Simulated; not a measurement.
# Ca5Pb3 — quadrupolar parameters

The cell is a Materials Project structure (computed, not necessarily an observed phase).

```cif
data_structure
_symmetry_space_group_name_H-M 'P 1'
_symmetry_Int_Tables_number 1
_cell_length_a 9.4251
_cell_length_b 9.4251
_cell_length_c 6.9277
_cell_angle_alpha 90.000
_cell_angle_beta 90.000
_cell_angle_gamma 120.000
_cell_volume 532.96
loop_
_atom_site_label
_atom_site_type_symbol
_atom_site_fract_x
_atom_site_fract_y
_atom_site_fract_z
_atom_site_occupancy
Ca1 Ca 0.33333 0.66667 0.00000 1
Ca2 Ca 0.66667 0.33333 0.00000 1
Ca3 Ca 0.66667 0.33333 0.50000 1
Ca4 Ca 0.33333 0.66667 0.50000 1
Ca5 Ca 0.72784 0.00000 0.75000 1
Ca6 Ca 0.00000 0.72784 0.75000 1
Ca7 Ca 0.27216 0.27216 0.75000 1
Ca8 Ca 0.27216 0.00000 0.25000 1
Ca9 Ca 0.00000 0.27216 0.25000 1
Ca10 Ca 0.72784 0.72784 0.25000 1
Pb11 Pb 0.38456 0.00000 0.75000 1
Pb12 Pb 0.00000 0.38456 0.75000 1
Pb13 Pb 0.61544 0.61544 0.75000 1
Pb14 Pb 0.61544 0.00000 0.25000 1
Pb15 Pb 0.00000 0.61544 0.25000 1
Pb16 Pb 0.38456 0.38456 0.25000 1
```

Atoms are numbered from 1 in the order listed; like atoms form one site, named after its first atom.

Level of theory: DFT, PBE, plane waves and PAW, scalar-relativistic, 420 eV cutoff, Γ-centred 4×4×5 k-points, Fermi–Dirac smearing 0.05 eV.

Conventions: |V_zz| ≥ |V_yy| ≥ |V_xx|, η = (V_xx − V_yy)/V_zz, C_Q = eQV_zz/h.

Ca-43: I = 7/2, Q = -40.80 mb. Quadrupole moments are those of Pyykkö's year-2017 table.

| site | atoms (order as listed) | first shell | V_xx, V_yy, V_zz (10²¹ V/m²) | η | C_Q (MHz) |
| --- | --- | --- | --- | --- | --- |
| Ca1 | 1, 2, 3, 4 | 6 Pb at 3.40 Å, 8 Ca at 3.46–3.87 Å | -0.076, -0.076, 0.15 | 0.00 | -0.149 |
| Ca5 | 5, 6, 7, 8, 9, 10 | 3 Pb at 3.23–3.24 Å; also 2 Pb at 3.62 Å | 1.09, 1.17, -2.26 | 0.04 | 2.23 |
| Pb | 11, 12, 13, 14, 15, 16 | 9 Ca at 3.23–3.62 Å, 2 Pb at 4.09 Å | -7.64, -34.1, 41.8 | 0.63 | – |

An axis of threefold or higher order runs through Ca1, so V_zz lies along it and η is zero.

Pb has no stable isotope with a ground-state quadrupole moment in the table, so no C_Q is given.

The run finds no gap above 0.1 eV (a metal, or nearly one), so the gradients can move by 10 % or more with the k-mesh. Spin–orbit coupling is left out, which by the program's warning shifts gradients at and beside heavy atoms such as Pb by some per cent, and by up to a factor of two.

Hardware: 1 thread of Arm Neoverse V1 (aarch64; 8 cores open to the job, memory cap 2.5 GiB, no GPU), a shared host with a load of 0.5 a core. Wall time 68 s, CPU time 68 s, peak memory 1 GiB.
